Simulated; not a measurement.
# NbP2: energy along a strain

NbP2, C2/m, a = 8.891 Å, b = 3.283 Å, c = 7.567 Å, β = 119.0°. The structure is a Materials Project entry; whether it is the stable form wasn't checked. The program: PBE, PAW, 420 eV, Γ-centred 16×16×8 mesh on 6 atoms, Gaussian smearing 0.15 eV; no spin polarisation. Cell vectors (Å): 4.445 -1.642 0.006; 4.445 1.642 0.006; -3.674 0.000 6.615. The cell is strained by x per cent times the pattern (1 0 0 0 0 0) in the order xx yy zz yz xz xy (engineering shears), with fractional coordinates held. y is the free energy over the start, V0 = 16.105 Å³/atom.

```
x (%) y (meV/atom)
-2.00             ?
-1.50          4.50
-1.00          1.98
 0.00          0.00
 0.50          0.46
 1.50          4.09
 2.00          7.19
```

**Question.** Fit y = c2 x² + c3 x³ to the other rows, get the stiffness along the pattern, and predict the missing energy.

**Answer.** Least squares on the rows shown. y = 1.913 x² − 0.05849 x³. The clamped-ion stiffness p·C·p = 2 × 19.13 eV × 160.2 / 16.105 Å³ = 381 GPa, which is C11 in these axes. At x = -2.00 the fit asked for gives 8.12 meV/atom. The run gave 8.09 meV/atom, so the fit is 0.03 meV/atom too high, a small miss on the scale of the series.

Cost: 7 runs of about 4 core-minutes in all, on Intel Xeon 6975P-C (Granite Rapids) (shared hosts).